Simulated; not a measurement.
## A vibration from a frozen displacement in MgO2

Level of theory: DFT r2SCAN, scalar-relativistic, plane waves, PAW. The runs took a 500 eV cutoff, a Γ-centred 12×12×12 mesh and Gaussian smearing (0.05 eV). No spin polarisation. Energies are free energies at this smearing, counted from the undisturbed cell; pressure is positive in compression.

The starting cell (relaxed at this level; it needn't be the usual structure):

```
Mg O
1.0
     1.57848    0.91134    3.46195
    -1.57848    0.91134    3.46195
     0.00000   -1.82267    3.46195
Mg O
1 2
Direct
  0.00000 0.00000 0.00000
  0.42912 0.42912 0.42912
  0.57088 0.57088 0.57088
```

Every O atom is moved by x along the Cartesian unit vector (0.707, 0.707, 0.000); the cell and all other atoms stay fixed. The cell's volume is 29.88 Å³; the moved atoms weigh 31.998 u together and the others 24.305 u. Some rows repeat others by symmetry and weren't run.

```
  x (Å)  ΔE (meV/cell) total force on the moved atoms along the move (eV/Å) pressure (GPa)
-0.3000         430.12                                                3.0558          7.1479
-0.2625         324.23                                                2.5968          5.4428
-0.2250         234.97                                                2.1685          3.9797
-0.1875         161.27                                                1.7664          2.7522
-0.1500         102.21                                                1.3865          1.7553
-0.1125          57.06                                                1.0244          0.9843
-0.0750          25.22                                                0.6756          0.4362
-0.0375           6.28                                                0.3355          0.1082
 0.0000           0.00                                                0.0000         -0.0010
 0.0375           6.28                                               -0.3355          0.1082
 0.0750          25.22                                               -0.6756          0.4362
 0.1125          57.06                                               -1.0244          0.9843
 0.1500         102.21                                               -1.3865          1.7553
 0.1875         161.27                                               -1.7664          2.7522
 0.2250         234.97                                               -2.1685          3.9797
 0.2625         324.23                                               -2.5968          5.4428
 0.3000         430.12                                               -3.0558          7.1479
```

What frequency belongs to this motion?

The force constant is k = −dF/dx = 8.947 eV/Å², from the parabola through x = -0.0375, 0 and 0.0375. In every cell the moved atoms swing against the rest, so the mass is μ = m₁m₂/(m₁ + m₂) = 13.813 u, and ν̃ = 521.5 cm⁻¹ × √(|k|/μ) = 420 cm⁻¹. To first order in x, and within 1 %, the force on every atom lies along the move and, within each of the two groups, in proportion to the atom's mass, so this is itself a mode at the zone centre of this cell, taken without macroscopic field (the transverse frequency in a polar insulator).

How far does the harmonic law reach?

At x = -0.300 Å, kx²/2 = 402.63 meV against the computed 430.12 meV (+6.8 %): the well is still close to harmonic there.

The pressure changes with x². What does that say about the frequency under compression?

With E = k(V)x²/2, k ∝ V^(−2γ) and x scaling with the cell as V^(1/3), P − P0 = −∂E/∂V = (2γ − 2/3) ΔE/V. At x = 0.0750 Å, V(P − P0) = 29.88 × 0.43714 / 160.2 eV = 81.53 meV and ΔE = 25.22 meV, so γ = 1/3 + V(P − P0)/(2ΔE) = 1.95. This is the Grüneisen parameter of the motion under uniform scaling of the cell: shrinking the cell evenly by 1 % in volume raises the frequency by about 1.95 %.

Cost: 9 runs of about 3.5 core-minutes in all, on AMD EPYC 9R45 (Zen 5) (shared hosts).